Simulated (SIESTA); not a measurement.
# TaTi under changes of volume

One of the cells (17.924 Å³/atom); the others are scaled copies at fixed shape and fractional positions:

```
Ta Ti
1.0
     1.64369   -2.31271    0.00000
     1.64369    2.31271    0.00000
     0.00000    0.00000    4.71515
Ta Ti
1 1
Direct
  0.00000 0.00000 0.00000
  0.50000 0.50000 0.50000
```

The cell comes from a database or a generator and needn't be the stable form of this composition.

```yaml
Program: SIESTA 5.4.2
Functional: PBEsol
Potentials_or_basis: PseudoDojo 0.4 standard (PBEsol files)
Basis: DZP (energy shift 0.003 Ry; two zetas on semicore shells)
Grid_cutoff: 800 Ry
Energy_shift: 0.003 Ry
k_mesh: 10 × 10 × 6
Occupations: fermi-dirac, width 0.05 eV
Spin: no spin polarisation
```

| volume (Å³/atom) | energy over the lowest point (meV/atom) | pressure (GPa) |
| --- | --- | --- |
| 16.518 | 11.85 | 6.5 |
| 16.870 | ? | ? |
| 17.221 | 0.00 | -0.7 |
| 17.924 | 16.63 | -6.7 |
| 18.276 | 34.18 | -9.3 |
| 18.627 | 57.16 | -11.6 |

Problem. What does the run at 16.870 Å³/atom give?

Solution. Energy over the lowest point 2.08 meV/atom; pressure 2.7 GPa.

Worked out: A Birch-Murnaghan fit of order 3 (a polynomial in V^(-2/3)) to the other rows has its minimum at 17.14 Å³/atom with B0 = V·E''(V) = 161 GPa and B' = 3.3 at fixed shape and positions, which overstates the stiffness. It gives 2.04 meV/atom at 16.870 Å³/atom, against the run's 2.08, and -dE/dV = 2.6 GPa, against 2.7.

Energies are extrapolated to zero smearing.

Caveats: short orbitals over semicore shells can move pressures by several GPa; the basis of atomic orbitals isn't converged, which shifts pressures, moduli and gaps.

Run times: 6 timed runs behind this (PBEsol single point; inputs of 2 atoms) took 77 to 88 s of wall time each (median 84 s), on one thread of Arm Neoverse V2. Launch command of the longest: `siesta TaTi.fdf > TaTi.out 2>&1`. The hosts were shared, so the times are rough.
